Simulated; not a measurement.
I need a single point of YZn, space group Pm-3m. Use the DFT code, driven from Python. Level of theory: PBE, PAW, cutoff 463 eV, 7×7×7 k-points, Gaussian smearing of 0.1 eV.

```yaml
crystal:
  lattice:
    - [3.56000, 0.00000, 0.00000]
    - [0.00000, 3.56000, 0.00000]
    - [0.00000, 0.00000, 3.56000]
  atoms:
    - { symbol: Y, position: [0.00000, 0.00000, 0.00000] }
    - { symbol: Zn, position: [0.50000, 0.50000, 0.50000] }
```

The script, `yzn_scf.py`:
```python
import warnings

import dft
from ase.data import atomic_numbers
import numpy as np
import spglib


def main() -> None:
    warnings.simplefilter('ignore', dft.DeckWarning)

    structure = (
        dft.Lattice.cubic(3.56)
        .space_group(221)
        .atom('Y', (0.0, 0.0, 0.0))
        .atom('Zn', (0.5, 0.5, 0.5))
    )

    model = (
        structure.calculation()
        .functional('pbe')
        .basis(17 * dft.Ha)
        .kpoints(7, 7, 7, center='gamma')
        .occupations('gaussian')
        .compute(stress=True, forces=True)
    )
    planned = model.session().plan(threads=1)
    facts = planned.describe()
    print('plan:', facts['n_bands'], 'bands,', len(facts['kpoints_frac']), 'k-points, plane waves', facts['n_pw_range'], 'grid', facts['fft_dense'])
    done = planned.execute()
    data = done.report

    print('%-22s %14.5f eV' % ('F = E - TS', data['free_energy_ev']))
    print('%-22s %14.5f eV' % ('E', data['internal_energy_ev']))
    print('%-22s %14.5f eV' % ('Harris-Foulkes', data['harris_foulkes_ev']))
    print('%-22s %14.5f eV' % ('Fermi level', data['fermi_energy_ev']))

    spg_cell = (done.lattice.cell_ang, [s.position_frac for s in done.lattice.sites], [atomic_numbers[s.symbol] for s in done.lattice.sites])
    for tolerance in (1e-5, 1e-3, 1e-1):
        print(f'symprec {tolerance:g} A: {spglib.get_spacegroup(spg_cell, symprec=tolerance)}')
    print('operations used by the run:', data['n_symmetry_ops'])

    used = data['setup']
    print('cutoffs (eV):', used['ecut_ev'], used['ecutrho_ev'], ' FFT grid:', used['fft_dense'])
    print('cell volume {:.3f} A^3, {} symmetry operations'.format(used['cell_volume_ang3'], used['n_sym_ops']))

    print(model.to_yaml())

    print('pressure by term (GPa)')
    for term, tensor in data['stress_terms_gpa'].items():
        if np.any(tensor):
            print(f'  {term:28s} {np.trace(np.array(tensor)) / 3:12.3f}')
    print(f'  {"total":28s} {np.trace(np.array(data["stress_gpa"])) / 3:12.3f}')

    forces = np.array(data['forces_ev_ang'])
    norms = np.linalg.norm(forces, axis=1)
    print('largest force {:.4f} eV/A on atom {}'.format(norms.max(), norms.argmax()))
    print(np.array2string(forces, precision=4, suppress_small=True))


if __name__ == '__main__':
    main()
```

Output of `python yzn_scf.py`:
```text
plan: 16 bands, 20 k-points, plane waves [1012, 1032] grid [25, 25, 25]
F = E - TS                -7168.44949 eV
E                         -7168.43737 eV
Harris-Foulkes            -7168.44949 eV
Fermi level                  10.47011 eV
symprec 1e-05 A: Pm-3m (221)
symprec 0.001 A: Pm-3m (221)
symprec 0.1 A: Pm-3m (221)
operations used by the run: 48
cutoffs (eV): 462.593566181796 1850.374264727184  FFT grid: [25, 25, 25]
cell volume 45.118 A^3, 48 symmetry operations
crystal:
  lattice:
    bravais: cubic
    a: 3.56
  space_group: 221
  atoms:
    - { symbol: "Y", position: [0.0, 0.0, 0.0] }
    - { symbol: Zn, position: [0.5, 0.5, 0.5] }
basis:
  ecutwfc: 462.593566181796
kpoints:
  mp_grid:
    grid: [7, 7, 7]
    shift: [0.0, 0.0, 0.0]
hamiltonian:
  xc: pbe
scf:
  occupations:
    method: gaussian
output:
  forces: true
  stress: true

pressure by term (GPa)
  kinetic                          1033.256
  hartree                          1056.977
  ewald                           -2306.776
  local_pseudopotential             443.185
  nonlocal_pseudopotential         -109.653
  augmentation                      141.710
  nlcc                             -454.932
  xc                                197.157
  augmentation_tail                   0.007
  scf_correction                      0.002
  pulay_correction                    0.019
  total                               0.950
largest force 0.0000 eV/A on atom 1
[[ 0. -0. -0.]
 [ 0. -0. -0.]]
```

Notes:
- Total energies depend on the potentials; only differences at equal settings carry meaning. A total without «per atom» is that of the cell as typed.
- For a metal this k-point mesh is coarse: on a finer one energies can move by several to tens of meV an atom and pressures by half a GPa or more, differences at one mesh by less.
- Only differences from the Fermi energy are physical; the zero of the scale is a convention.
- Pressure is positive in compression.
- The structure is a deposited one; some such entries were measured under pressure or heat, so a shift against it needn't be the functional's error alone.
- Run time: 1.1 s on 1 thread of Intel(R) Xeon(R) 6975P-C (Granite Rapids), with other jobs on the host, peak memory 0.39 GiB.

(Lines on the test bed's own set-up are left out of the output.)
